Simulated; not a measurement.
MnSe: the effect of functional

Crystal: MnSe.

```
Se Mn
1.0
     0.00000    2.71594    2.71594
     2.71594    0.00000    2.71594
     2.71594    2.71594    0.00000
Se Mn
1 1
Direct
  0.50000 0.50000 0.50000
  0.00000 0.00000 0.00000
```

The cell is a database's computed one.

The cell isn't the ideal one: volume scaled by 0.98.

Alike in all runs:

| Quantity | Value |
| --- | --- |
| Program | unnamed code |
| Task | single point |
| Potentials or basis | all-electron LAPW, scalar-relativistic |
| Cutoff | 236 eV (chosen from the basis error) |
| Basis error allowed | 0.001 eV/atom |
| k mesh | 8 × 8 × 8 |
| Occupations | fermi-dirac, width 0.05 eV |
| Spin | collinear spin, ferromagnetic start |
| Starting moments | [0.0, 4.0] μB |

| functional | pressure (GPa) | moment (μB) |
| --- | --- | --- |
| LDA | -8.3 | 4.63 |
| PBEsol | -5.2 | 4.67 |
| r2SCAN | ? | ? |

Q: What does the run with functional r2SCAN give?

A: Pressure 1.4 GPa; moment 4.98 μB.

Caveats: a cell with one magnetic atom can't hold antiferromagnetic order, which such compounds often take.

Wall time of the runs with 2 atoms in the input: LDA single point, 9.2 s; PBEsol single point, 10 s; r2SCAN single point, 29 s. They ran on 2 threads of Intel Xeon Platinum 8259CL (Skylake/Cascade Lake). Each time covers all that its run computed. The hosts were shared, so the times are rough. The program was a development build.
